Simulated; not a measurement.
# YCuO2, a database entry at a rescaled volume

```xyz
8
Lattice="3.5753 0.0000 0.0000 -1.7877 3.0963 0.0000 0.0000 0.0000 11.5210" Properties=species:S:1:pos:R:3 pbc="T T T"
Y     0.0000    0.0000    0.0000
Y     0.0000    0.0000    5.7605
O    -0.0002    2.0643    1.0427
O     1.7875    1.0320    6.8032
O    -0.0002    2.0643    4.7179
O     1.7877    1.0323   10.4784
Cu   -0.0002    2.0643    2.8803
Cu    1.7875    1.0320    8.6408
```

The numbers come from plane-wave PAW DFT: r2SCAN, with U = 3.55 eV and J = 0.99 eV on Cu d (all-electron-ortho-atomic projectors), collinear spin, 500 eV, 6×6×2 Γ-centred k points, gaussian occupations (width 0.0139 eV). Nothing was relaxed.

The state carries no moments; the state need not be the lowest.

(1) What do density and ELF say about some of the short contacts?

(2) Which element gives electrons and which takes them?

(3) What does the stress say?

(4) Where is the largest force?

(5) Metal or insulator? Give the gap.

Origin: a database entry at a rescaled volume. Caveats: the input typed no starting moments.

## Answers

(1) O–Cu at 1.84 Å: least valence density 0.83 e/Å³ and ELF 0.23 there. Y–O at 2.31 Å: least valence density 0.39 e/Å³ and ELF 0.15 there. These are pseudo-fields; inside the PAW spheres they differ from the all-electron ones.

(2) Bader charges in e: Y +2.25, Cu +0.53, O -1.39. In the mean Y gives up most and O takes most.

(3) The pressure is -4.4 GPa (compression positive), so with the atoms held at these fractions the cell would first shrink.

(4) The largest is on O3 (and as large on other atoms): 0.15 eV/Å, components (0.00, 0.00, -0.15). It makes 180° with the line to a nearest neighbour, Cu7 at 1.84 Å, pointing away from it.

(5) The gap is 3.17 eV, indirect or between spins (the least direct gap found is 3.38 eV).

Timing: the run behind this (8 atoms in its input) took 2 min (wall time) on one thread (processor not recorded). The program was a development build.
